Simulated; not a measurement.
Cd2TeSe: what symmetry allows forces and stress to be

```xyz
4
Lattice="4.4723 0.0000 0.0000 -2.2362 3.8731 0.0000 0.0000 0.0000 7.7508" Properties=species:S:1:pos:R:3 pbc="T T T"
Cd    2.2362    1.2910    3.7387
Cd    0.0000    0.0000    0.1619
Te    0.0000    0.0000    4.8239
Se    2.2362    1.2910    0.9486
```

Method: DFT PBE, scalar-relativistic, plane waves, PAW.

Cutoff 420 eV; k points 9×9×6 on the computed 4-atom cell (Γ-centred); Gaussian smearing, width 0.05 eV; no spin polarisation.

This distorted cell has space group P3m1, with 6 operations.

**Question.** Without a calculation: in which directions can each atom feel a force?

**Answer.** A force must be left unchanged by every operation that keeps its atom in place, so it lies in the space that those operations leave fixed. Atoms that the group maps onto each other feel forces of one size.
```csv
atom,site symmetry,operations at the site,equivalent to atom,allowed force (Cartesian)
Cd1,3m.,6,1,"along (0.00, 0.00, 1.00)"
Cd2,3m.,6,2,"along (0.00, 0.00, 1.00)"
Te3,3m.,6,3,"along (0.00, 0.00, 1.00)"
Se4,3m.,6,4,"along (0.00, 0.00, 1.00)"
```

That leaves 4 independent force components of 12, tied by 1 condition that the forces sum to zero, so 3 remain. A relaxation in this cell that keeps the symmetry moves the atoms in these directions alone.

**Question.** And the stress tensor?

**Answer.** It must be invariant under the point group, which leaves 2 independent components: yz, xz, xy vanish; xx = yy.

**Question.** Do the computed values obey this?

**Answer.** Yes. Forces (eV/Å):
```
Cd1  0.000  0.000 -0.197
Cd2  0.000  0.000 -0.365
Te3  0.000  0.000  0.379
Se4  0.000  0.000  0.183
```

Stress (GPa, compression positive, xx yy zz yz xz xy): 0.84 0.84 -2.67 0.00 0.00 0.00. The program imposes the same operations on density, forces and stress, so this confirms the analysis and is no independent test of the calculation.

Cost: the PBE single point behind this (4 atoms in its input) took 26 s of wall time on one thread (processor not recorded). The command was `dft run input.yaml --threads 1 --pin off --max-ram 1331MiB --backend cpu --events-out ev --progress --plain --runs-dir out`. The program was a development build.
